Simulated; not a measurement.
## Field gradients at the nuclei in SeF4

The cell is a Materials Project structure (computed, not necessarily an observed phase), atoms as given.

Space group P2_12_12_1 (No. 19); a = 4.9915, b = 5.5593, c = 11.0815 Å.

```csv
site,Wyckoff,site symmetry,x,y,z
Se,4a,1,0.3486,0.8972,0.1228
F5,4a,1,0.1709,0.6409,0.0531
F9,4a,1,0.2938,0.9264,0.5139
F13,4a,1,0.4186,0.0806,0.7189
F17,4a,1,0.0253,0.8221,0.6905
```

One atom of each set is listed.

All values are calculated (DFT, PBE, plane waves and PAW, scalar-relativistic, 420 eV cutoff, Γ-centred 5×5×3 k-points, Fermi–Dirac smearing 0.02 eV), not measured.

V_zz is the principal component of the electric field gradient with the largest magnitude, η = (V_xx − V_yy)/V_zz and C_Q = eQV_zz/h.

```csv
site,atoms,first shell,V_zz (10²¹ V/m²),η,C_Q (MHz)
Se,4,4 F at 1.71–1.85 Å,-25.8,0.33,–
F5,4,1 Se at 1.85 Å,15.48,0.19,–
F9,4,1 Se at 1.71 Å,23.5,0.11,–
F13,4,1 Se at 1.71 Å,23.3,0.13,–
F17,4,1 Se at 1.84 Å,16.11,0.15,–
```

At F5, F9, F13 and F17 V_zz points along its bond to Se (within 5°) in each case. At Se V_zz points towards the open side of its shell (within 1°).

Se, F have no stable isotope with a ground-state quadrupole moment in the table, so no C_Q is given.

The largest force is 0.5 eV/Å, so the atoms aren't at the calculated equilibrium and relaxing them would move these values.

Cost: the run behind this (20 atoms in its input) took 3 min on one thread of Arm Neoverse N1. The command was `dft run input.yaml --threads 1 --pin off --max-ram 2560MiB --backend cpu --events-out ev --progress --plain --runs-dir out`. The host was shared, so the time is rough. The program was a development build.
